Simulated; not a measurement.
# Mg2Ge (Fm-3m): settings compared

One crystal, Mg2Ge, is run at these levels: PBE, PBEsol; tasks: elastic constants, phonons.

All numbers are computed with an electronic-structure code; they aren't measurements. Logs are shortened: lines on timing, memory, paths and dates and some standing lists are left out, and cuts for length are marked.

## Step 1: The structure

It takes space group Fm-3m (No. 225, cubic). The conventional cell has a = 6.378 Å, b = 6.378 Å, c = 6.378 Å, α = 90.00°, β = 90.00°, γ = 90.00°. Ge (site symmetry m-3m) is surrounded by 8 Mg at 2.76 Å. Mg (site symmetry -43m) is surrounded by 4 Ge at 2.76 Å.

## Step 2: Elastic constants, PBE

File input.yaml:

```yaml
crystal:
  lattice:
    - [0.0, 3.189, 3.189]
    - [3.189, 0.0, 3.189]
    - [3.189, 3.189, 0.0]
  atoms:
    - { symbol: Ge, position: [0.0, 0.0, 0.0] }
    - { symbol: Mg, position: [0.75, 0.75, 0.75] }
    - { symbol: Mg, position: [0.25, 0.25, 0.25] }
hamiltonian:
  xc: pbe
  pseudopotentials: { kind: paw }
kpoints:
  mp_grid: { grid: [5, 5, 5] }
scf:
  occupations: { method: fermi_dirac, width: 0.05 }
output:
  forces: true
  stress: true
elastic:
  mode: relaxed_ion
  stencil: two_point
```

Potentials or basis: built-in PAW.

Command:

```sh
$ dft run input.yaml --threads 2 --pin off --max-ram 5632MiB --backend cpu --events-out ev --progress --plain --runs-dir out
```

Log:

```text
Warning: RAYON_NUM_THREADS=2 ignored (pool sized by the plan → 2); use --threads N
Engine: dft, aarch64-unknown-linux-gnu
Pseudopotentials: kind: paw
Pseudopotential: Ge, paw, valence charge 14, recommended cutoff 420 eV (normal), Ge.paw
Pseudopotential: Mg, paw, valence charge 10, recommended cutoff 420 eV (normal), Mg.paw
Functional definition: PBE
  parameter kappa = 0.804
  parameter beta = 0.06672455060314922
  exchange = pbe_x(kappa = kappa, mu = beta*pi^2/3)
  correlation = pbe_c(beta = beta)
Crystal: 3 atoms, lattice volume = 64.862 Å³
Basis set: ecut = 420 eV, 1243 PW (Γ), exchange–correlation on 64×64×64 points (8 copies of the dense FFT grid, shifted against one another)
Bands: 21, of which v1, the nominal top of the filled ones, is band 17 counted from 1 (16 counted from 0)
Symmetry: 48 space group operations
Space group: Fm-3m (ITA 225), of the structure as read, at distance tolerance 4.0e-5 Å
k-points: 10 of 125
Non-local potential: Ge, projectors of the file, l = 0: 2, l = 1: 2, l = 2: 3, l = 3: 1
Non-local potential: Mg, projectors of the file, l = 0: 3, l = 1: 2, l = 2: 1
PAW form: soft (Blöchl's): semilocal exchange-correlation on the pseudo side does not see the compensation charge
PAW one-centre angular grid: Ge, 590 points (default); XC on 64 Gauss nodes
PAW one-centre angular grid: Mg, 110 points (default); XC on 64 Gauss nodes
Initial density: superposition of atomic densities (neutral atoms: chi_scale 0, normalization atom), corrected by the library's trained network
Initial wavefunctions: pseudopotential atomic-orbital guess
Functional: x = pbe(κ = 0.804, μ = 0.2195149727645171), c = pbe(β = 0.06672455060314922)
SCF iter   1: F=—  HF=-8143.353753 eV  |F-HF|=—  |Δ(HF+E_count)|=         —  Δρ=3.64e-3  dr2=2.29e-2  ethr=1.77e-3  ⟨swp⟩=6.1  Hψ=913  notcnv=0
preconditioner: auto → none  [insulator: Δε(μ)=0.336 eV  Ē_g=7.399 eV  σ=0.050 eV  W_gap=0.93  n_scr=14 (ndim 8)  ℏωp=13.0 eV  f_vac=0.038  D(μ)=0.09/eV (n_scr^D=0)  ε∞_Penn≈4.1]
SCF iter   2: F=—  HF=-8143.346861 eV  |F-HF|=—  |Δ(HF+E_count)|=   6.89e-3  Δρ=1.09e-3  dr2=8.56e-4  ethr=6.72e-5  ⟨swp⟩=2.0  Hψ=373  notcnv=0
SCF iter   3: F=—  HF=-8143.346860 eV  |F-HF|=—  |Δ(HF+E_count)|=   1.00e-6  Δρ=6.07e-4  dr2=2.11e-4  ethr=2.52e-6  ⟨swp⟩=2.0  Hψ=281  notcnv=0
SCF iter   4: F=—  HF=-8143.346919 eV  |F-HF|=—  |Δ(HF+E_count)|=   5.85e-5  Δρ=1.43e-4  dr2=1.58e-5  ethr=6.20e-7  ⟨swp⟩=2.0  Hψ=300  notcnv=0
SCF iter   5: F=—  HF=-8143.346917 eV  |F-HF|=—  |Δ(HF+E_count)|=   1.73e-6  Δρ=1.57e-5  dr2=1.12e-7  ethr=4.64e-8  ⟨swp⟩=2.0  Hψ=302  notcnv=0
SCF iter   6: F=—  HF=-8143.346917 eV  |F-HF|=—  |Δ(HF+E_count)|=   1.97e-7  Δρ=3.42e-6  dr2=5.22e-9  ethr=3.29e-10  ⟨swp⟩=2.0  Hψ=302  notcnv=0
SCF iter   7: F=—  HF=-8143.346917 eV  |F-HF|=—  |Δ(HF+E_count)|=   1.37e-8  Δρ=2.33e-7  dr2=1.54e-11  ethr=1.53e-11  ⟨swp⟩=2.0  Hψ=302  notcnv=0
SCF iter   8: F=—  HF=-8143.346917 eV  |F-HF|=—  |Δ(HF+E_count)|=  2.00e-11  Δρ=4.08e-8  dr2=4.81e-13  ethr=4.52e-14 (applied; sched 1.00e-12)  ⟨swp⟩=2.0  Hψ=382  notcnv=0
SCF iter   9: F=-8143.346917 eV  HF=-8143.346917 eV  |F-HF|=0.00e0  |Δ(HF+E_count)|=  2.73e-12  Δρ=3.03e-9  dr2=6.81e-15  ethr=1.00e-12  ⟨swp⟩=4.2  Hψ=744  notcnv=0
SCF 1 converged in 9 iterations: F = -8143.346917 eV  dr2 = 6.81e-15
Crystal: 3 atoms, lattice volume = 64.733 Å³
Symmetry: 16 space group operations
k-points: 18 of 125
Initial density: handed on by an earlier stage of this run
Initial wavefunctions: those handed on with the density
iter 1 solved again at ethr=1.66e-8 eV; its pass at ethr=3.10e-3 eV (dr2=5.64e-6 eV) is discarded
SCF iter   1: F=—  HF=-8143.346072 eV  |F-HF|=—  |Δ(HF+E_count)|=         —  Δρ=8.03e-5  dr2=5.23e-6  ethr=1.66e-8  ⟨swp⟩=3.0  Hψ=2033  notcnv=0
preconditioner: auto → none  [insulator: Δε(μ)=0.386 eV  Ē_g=7.441 eV  σ=0.050 eV  W_gap=0.96  n_scr=14 (ndim 8)  ℏωp=13.1 eV  f_vac=0.028  D(μ)=0.05/eV (n_scr^D=0)  ε∞_Penn≈4.1]
SCF iter   2: F=—  HF=-8143.346062 eV  |F-HF|=—  |Δ(HF+E_count)|=   9.44e-6  Δρ=4.00e-5  dr2=1.09e-6  ethr=1.54e-8  ⟨swp⟩=1.3  Hψ=425  notcnv=0
SCF iter   3: F=—  HF=-8143.346062 eV  |F-HF|=—  |Δ(HF+E_count)|=   1.59e-7  Δρ=6.39e-6  dr2=2.34e-8  ethr=3.21e-9  ⟨swp⟩=2.0  Hψ=458  notcnv=0
SCF iter   4: F=—  HF=-8143.346062 eV  |F-HF|=—  |Δ(HF+E_count)|=   1.24e-8  Δρ=2.54e-6  dr2=3.70e-9  ethr=6.89e-11  ⟨swp⟩=2.1  Hψ=541  notcnv=0
[... 76 lines left out ...]
SCF iter   5: F=—  HF=-8143.346886 eV  |F-HF|=—  |Δ(HF+E_count)|=  1.82e-12  Δρ=9.83e-8  dr2=1.06e-11  ethr=1.01e-13 (applied; sched 1.00e-12)  ⟨swp⟩=2.0  Hψ=810  notcnv=0
SCF iter   6: F=—  HF=-8143.346886 eV  |F-HF|=—  |Δ(HF+E_count)|=  4.55e-12  Δρ=2.94e-8  dr2=1.21e-12  ethr=3.11e-14 (applied; sched 1.00e-12)  ⟨swp⟩=2.0  Hψ=810  notcnv=0
SCF iter   7: F=-8143.346886 eV  HF=-8143.346886 eV  |F-HF|=2.73e-12  |Δ(HF+E_count)|=    0.00e0  Δρ=6.86e-9  dr2=5.40e-14  ethr=1.00e-12  ⟨swp⟩=3.0  Hψ=2047  notcnv=0
SCF 9 converged in 7 iterations: F = -8143.346886 eV  dr2 = 5.40e-14
relax step   2: F+E_penalty+E_count = -8143.34688595 eV  Δ(F+E_penalty+E_count) = -1.660e-6 eV  max|allowed force component| = 3.982e-8 eV/Å  Δτ_max = 0.0005 Å  (7 SCF iters, accepted)
iter 1 solved again at ethr=1.00e-12 eV; its pass at ethr=3.10e-3 eV (dr2=7.30e-11 eV) is discarded
SCF iter   1: F=—  HF=-8143.346892 eV  |F-HF|=—  |Δ(HF+E_count)|=         —  Δρ=5.17e-7  dr2=6.90e-11  ethr=1.00e-12  ⟨swp⟩=2.0  Hψ=2581  notcnv=0
SCF iter   2: F=—  HF=-8143.346886 eV  |F-HF|=—  |Δ(HF+E_count)|=   6.01e-6  Δρ=2.71e-7  dr2=3.52e-11  ethr=2.03e-13 (applied; sched 1.00e-12)  ⟨swp⟩=3.0  Hψ=1436  notcnv=0
SCF iter   3: F=—  HF=-8143.346886 eV  |F-HF|=—  |Δ(HF+E_count)|=  1.09e-11  Δρ=1.75e-7  dr2=9.34e-12  ethr=1.04e-13 (applied; sched 1.00e-12)  ⟨swp⟩=2.0  Hψ=646  notcnv=0
SCF iter   4: F=—  HF=-8143.346886 eV  |F-HF|=—  |Δ(HF+E_count)|=  8.19e-12  Δρ=1.24e-7  dr2=4.00e-12  ethr=2.75e-14 (applied; sched 1.00e-12)  ⟨swp⟩=1.0  Hψ=567  notcnv=0
SCF iter   5: F=—  HF=-8143.346886 eV  |F-HF|=—  |Δ(HF+E_count)|=  3.64e-12  Δρ=9.18e-8  dr2=2.10e-12  ethr=1.18e-14 (applied; sched 1.00e-12)  ⟨swp⟩=1.0  Hψ=567  notcnv=0
SCF iter   6: F=—  HF=-8143.346886 eV  |F-HF|=—  |Δ(HF+E_count)|=  9.09e-13  Δρ=6.67e-8  dr2=1.11e-12  ethr=6.19e-15 (applied; sched 1.00e-12)  ⟨swp⟩=1.0  Hψ=567  notcnv=0
SCF iter   7: F=—  HF=-8143.346886 eV  |F-HF|=—  |Δ(HF+E_count)|=  1.82e-12  Δρ=3.61e-8  dr2=3.27e-13  ethr=3.28e-15 (applied; sched 1.00e-12)  ⟨swp⟩=2.0  Hψ=622  notcnv=0
SCF iter   8: F=-8143.346886 eV  HF=-8143.346886 eV  |F-HF|=9.09e-13  |Δ(HF+E_count)|=  2.73e-12  Δρ=1.76e-8  dr2=7.76e-14  ethr=1.00e-12  ⟨swp⟩=2.2  Hψ=1804  notcnv=0
SCF 10 converged in 8 iterations: F = -8143.346886 eV  dr2 = 7.76e-14
SCF converged after 9 iterations
Free energy (F): -8143.346917 eV
Harris-Foulkes:  -8143.346917 eV  (|F-HF|=0.00e0)
Internal energy: -8143.346234 eV  (E = F + TS)
E sigma→0 (E₀):  -8143.346575 eV
Entropy (-TS):   -0.000682 eV (-0.227 meV/atom)
Fermi energy:    7.126083 eV
--- Per-component energies (eV) ---
  E_band       = -850.786762
  E_kinetic    = 263.596538
  E_local      = -5735.815754  (includes V_loc(G=0)·N_el)
  E_nonlocal   = 609.368116
  E_hartree    = 2260.999962
  E_xc         = -133.908476
  E_vxc        = -139.972486  (∫ρ·V_xc dr)
  E_paw        = -2605.056393  (= ΣΔE_a)
  E_vpaw       = -369.963425  (= ΣTr[D̂ρ^β])
  E_aug_tail   = 0.000324  (compensation charges beyond the density's cutoff)
  E_ewald      = -2802.530551
  E_smearing   = -0.000682  (= −TS)
  E_closure    = 0.000000  (closes the sum)
  Σ components = -8143.346917   (vs F -8143.346917, Δ=0.00e0)
--- Forces (eV/Å), atoms counted from 1 ---
  atom   1  Ge    -0.00000000     0.00000000    -0.00000000
  atom   2  Mg     0.00000000     0.00000000     0.00000000
  atom   3  Mg     0.00000000    -0.00000000    -0.00000000
  max |Σ_I F_I| component: 8.33e-17 eV/Å
--- Stress (GPa, compression-positive) ---
        0.945763      -0.000000      -0.000000
       -0.000000       0.945763       0.000000
       -0.000000       0.000000       0.945763
  P = ⅓ Tr σ = 0.9458 GPa (9.458 kbar)
--- Band table (eV; the first three rows and the last of 10) ---
  k-point 0: bands = ["-69.1735", "-69.1706", "-35.9327", "-35.9327", "-35.9327", "-35.9189", "-35.9189", "-35.9189", "-16.6827", "-16.6827", "-16.6827", "-16.6652", "-16.6652", "-2.8089", "6.9477", "6.9477", "6.9477", "8.0052", "9.7613", "9.7613", "9.7613"]
  k-point 1: bands = ["-69.1732", "-69.1709", "-35.9315", "-35.9314", "-35.9314", "-35.9204", "-35.9202", "-35.9202", "-16.6827", "-16.6823", "-16.6823", "-16.6652", "-16.6652", "-2.4825", "4.5811", "6.6157", "6.6157", "8.4950", "10.2253", "10.2253", "11.1277"]
  k-point 2: bands = ["-69.1725", "-69.1716", "-35.9283", "-35.9280", "-35.9280", "-35.9240", "-35.9237", "-35.9237", "-16.6827", "-16.6817", "-16.6817", "-16.6650", "-16.6650", "-1.7425", "2.4446", "6.2603", "6.2603", "8.0262", "9.8010", "9.8010", "11.8850"]
  k-point 9: bands = ["-69.1723", "-69.1718", "-35.9349", "-35.9340", "-35.9284", "-35.9235", "-35.9182", "-35.9171", "-16.6828", "-16.6818", "-16.6808", "-16.6655", "-16.6646", "-1.2305", "2.9494", "3.7516", "4.7517", "9.3244", "9.9216", "10.3103", "12.9559"]
--- Elastic constants: 2 strain directions × 2 members + reference (group order 48) ---
  dense FFT box of the reference and of every strained cell: 32×32×32
  strains applied: 11, 23; error gains: componentwise 1.00 (the most a stress slope's error grows in a printed constant), spectral 1.73 (1 for all six strains in a standard setting)
  C = ∂σ_k/∂η_j (tension-positive GPa; Voigt order 11 22 33 23 13 12):
       113.360     25.007     25.007     -0.000     -0.000      0.000
        25.007    113.360     25.007      0.000      0.000     -0.000
        25.007     25.007    113.360     -0.000      0.000      0.000
         0.000      0.000      0.000     42.536      0.000      0.000
        -0.000     -0.000      0.000     -0.000     42.536      0.000
        -0.000      0.000      0.000     -0.000      0.000     42.536
  reference stress σ⁰ (GPa):     -0.946     -0.946     -0.946     -0.000      0.000      0.000
  C* (energy form; C + prestress term) asymmetry max|C*_kj − C*_jk| = 1.421e-14 GPa — a small one proves nothing (zero by symmetry where the batch's group is 432, −43m or m−3m); a large one is finite-difference/SCF noise where every solve meets its electron count
  moduli (Voigt/Reuss/Hill, GPa): K = 54.46/54.46/54.46   G = 43.19/43.18/43.18   E = 102.47   ν = 0.186
  mechanically stable: yes (min eigenvalue of sym C = 42.54 GPa)
  strain η (Voigt 11):  stress-route row diagonal C_11 = 113.36 GPa, energy-path curvature d²(F+E_count+ΔE)/dδ²/Ω₀ = 113.37 GPa
         δ    σ_11 (GPa)             F (eV)   n_scf  n_hpsi   n_pw
    -2.000e-3      -1.1732       -8143.3460623       7    6356   1295   relax 0 steps, max|allowed force component| 6.13e-17 eV/Å
     2.000e-3      -0.7198       -8143.3475953       5    5439   1295   relax 0 steps, max|allowed force component| 5.44e-17 eV/Å
  strain η (Voigt 23):  stress-route row diagonal C_44 = 42.54 GPa, energy-path curvature d²(F+E_count+ΔE)/dδ²/Ω₀ = 42.99 GPa
         δ    σ_23 (GPa)             F (eV)   n_scf  n_hpsi   n_pw
    -2.000e-3      -0.0851       -8143.3468859       8    9172   1295   relax 3 steps, max|allowed force component| 4.48e-8 eV/Å
     2.000e-3       0.0851       -8143.3468859       8    9190   1295   relax 2 steps, max|allowed force component| 3.98e-8 eV/Å
```

Run time: 10 s. Hardware: 2 threads of Arm Neoverse V1, shared host; peak memory 0.36 GiB.

What came out:

| Item | Value |
| --- | --- |
| Free energy | -8143.3469 eV |
| Pressure | 0.9 GPa |
| Band gap on the k mesh | 0.40 eV, indirect (least direct gap 1.06 eV) |
| Elastic constants C11, C12, C44 | 113, 25, 43 GPa |
| Voigt bulk modulus | 54 GPa |

Levels at points of the mesh, in eV from the valence-band top:
| k point | band 15 | band 16 | band 17 | band 18 | band 19 | band 20 |
| --- | --- | --- | --- | --- | --- | --- |
| (0.00, 0.00, 0.00) | 0.00 | 0.00 | 0.00 | 1.06 | 2.81 | 2.81 |

Elastic tensor in Voigt notation (GPa, in the Cartesian axes of the cell as first typed):
```
113  25  25   0   0   0
 25 113  25   0   0   0
 25  25 113   0   0   0
  0   0   0  43   0   0
  0   0   0   0  43   0
  0   0   0   0   0  43
```

Caveat: odd divisions of the mesh miss points on the zone boundary, where band edges often lie, so the gap on the mesh can be too wide. A k mesh can miss the band edges.

(Part 1 of 2 ends here.)
